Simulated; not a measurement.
The system is AlRh.

```
Rh Al
1.0
     2.97732    0.00000    0.00000
     0.00000    2.97732    0.00000
     0.00000    0.00000    2.97732
Rh Al
1 1
Direct
  0.50000 0.50000 0.50000
  0.00000 0.00000 0.00000
```

The cell comes from a database or a generator and needn't be the stable form of this composition.

| Item | Value |
| --- | --- |
| Program | unnamed code |
| Task | relaxation of cell and atoms |
| Functional | revPBE |
| Dispersion | D3(BJ) |
| Potentials or basis | built-in PAW |
| Cutoff | 420 eV (not typed: the program's choice for these potentials) |
| k mesh | 9 × 9 × 9 |
| Occupations | fermi-dirac, width 0.05 eV |
| Spin | no spin polarisation |

At the start: volume 13.20 Å³/atom.

Q: How do energy, volume and symmetry change on relaxing?

A: It ends after 4 steps and the volume is 12.85 Å³/atom (-2.6 %); space group Pm-3m (No. 221, to 0.05 Å).

Step by step:
| step | energy change (eV) | largest force (eV/Å) | volume (Å³) |
| --- | --- | --- | --- |
| 1 | 0.0000 | 0.0000 | 26.39 |
| 2 | -0.0125 | 0.0000 | 25.59 |
| 3 | -0.0128 | 0.0000 | 25.70 |
| 4 | -0.0123 | 0.0000 | 25.70 |

Final structure:
```cif
data_structure
_symmetry_space_group_name_H-M 'P 1'
_symmetry_Int_Tables_number 1
_cell_length_a 2.9512
_cell_length_b 2.9512
_cell_length_c 2.9512
_cell_angle_alpha 90.000
_cell_angle_beta 90.000
_cell_angle_gamma 90.000
_cell_volume 25.70
loop_
_atom_site_label
_atom_site_type_symbol
_atom_site_fract_x
_atom_site_fract_y
_atom_site_fract_z
_atom_site_occupancy
Rh1 Rh 0.50000 0.50000 0.50000 1
Al1 Al 0.00000 0.00000 0.00000 1
```

Caveat: the plane-wave basis is chosen anew once the cell has moved, so the energies of steps on either side of that aren't comparable; pairwise dispersion overbinds metals, which lowers pressure and volume; the PAW data sets come from PBE, with cores solved anew for the run's functional, which leaves a small shift of forces and pressure.

Time and hardware: the revPBE+D3(BJ) cell relaxation behind this (2 atoms in its input) took 2.5 s of wall time on 2 threads of Arm Neoverse V1, with a peak memory of 0.28 GiB. Launch command: `dft run input.yaml --threads 2 --pin off --max-ram 5632MiB --backend cpu --events-out ev --progress --plain --runs-dir out`. The host was shared with other jobs. The program was a development build.
